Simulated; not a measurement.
Vibrations of BaO (P6_3/mmc) by finite displacements

```xyz
4
Lattice="3.7465 0.0000 0.0000 -1.8732 3.2445 0.0000 0.0000 0.0000 6.5381" Properties=species:S:1:pos:R:3 pbc="T T T"
Ba    0.0000    2.1630    1.6345
Ba    1.8732    1.0815    4.9036
O     0.0000    0.0000    3.2691
O     0.0000    0.0000    0.0000
```

Unless marked otherwise, the numbers come from PBEsol, all-electron LAPW, scalar-relativistic. k mesh 6×6×4, fixed occupations, basis error target 1 meV/atom. The cell was relaxed by PAW under this functional, which moved its volume by -5 % from the database entry's. The structure is one entry of a database and needn't be the stable phase.

Atoms are displaced by 0.01 Å in the primitive cell, which gives the zone-centre modes alone. Negative values stand for unstable modes. The zone centre has no LO-TO term.

(1) Is the structure dynamically stable at these wave vectors?

(2) How do the optical zone-centre modes decompose, and which are active?

(3) How well do frozen-core PAW files reproduce these all-electron values?

(4) The cell is scaled evenly to 77.090 and 81.858 Å³ (from 79.474), with free atoms relaxed and the shape held, so these aren't the values under hydrostatic pressure. What are the mode Grüneisen parameters γ = −d ln ω/d ln V?

(5) Linear response on PAW files adds the field. What are the dielectric tensor, the Born charges and the LO shift?

Results:

(1) Yes, no mode is unstable there; wave vectors off this mesh aren't tested.

(2) Point group 6/mmm: Γ_opt = E2g + A2u + E2u + B1g + E1u + B2u.

```tsv
label	THz	activity	mostly
E2g	2.43	Raman	Ba (100 %)
A2u	4.05	IR	O (90 %)
E2u	4.73	silent	O (100 %)
B1g	5.12	silent	Ba (100 %)
E1u	6.22	IR	O (90 %)
B2u	12.80	silent	O (100 %)
```

(3) With a cutoff of 420 eV and displacements of 0.0025 Å, the r.m.s. difference over the modes is 0.1 cm⁻¹; the largest difference is 427.1 (PAW) against 426.9 cm⁻¹ (LAPW).

(4) For the highest mode, 441.9 cm⁻¹ in the small cell and 412.6 in the large one give γ ≈ 1.14. From the change of the dynamical matrix on each mode:

```tsv
point	cm⁻¹	γ
Gamma	80.9	2.35
Gamma	135.1	5.42
Gamma	157.9	3.86
Gamma	170.9	0.98
Gamma	207.6	2.85
Gamma	426.9	1.15
```

(5) ε∞ = (4.58, 4.58, 4.83) along x, y, z with local fields. Born charges (xx, yy, zz): Ba1 (2.47, 2.47, 2.95); Ba2 (2.47, 2.47, 2.95); O3 (-2.47, -2.47, -2.95); O4 (-2.47, -2.47, -2.95). For q along x the macroscopic field gives longitudinal modes at 397.8 (from 207.6) cm⁻¹. For q along z the macroscopic field gives longitudinal modes at 417.6 (from 135.1) cm⁻¹. Without the field the optical modes lie at 81.0 (E2g), 135.1 (A2u), 157.9 (E2u), 170.9 (B1g), 207.6 (E1u), 427.1 (B2u) cm⁻¹. With the ions free to follow the field, the program's ε₀ is (16.80, 16.80, 46.15). It goes as 1/ω² of soft polar modes here, so it is very sensitive to volume and functional.

Caveats: zone-boundary modes aren't tested; the frozen-core PAW files of the compared runs were fitted under PBE, their cores solved anew for this functional; semilocal gaps are low, and ε∞ tends to come out large.

Cost: 3 of the runs behind this (PBEsol phonon) took 25 s to 2.9 min of wall time each, on one thread of Arm Neoverse V1. Launch command: `dft run input.yaml --threads 1 --pin off --max-ram 3072MiB --backend cpu --events-out ev --progress --plain --runs-dir out`. The hosts were shared with other jobs. The program was a development build.
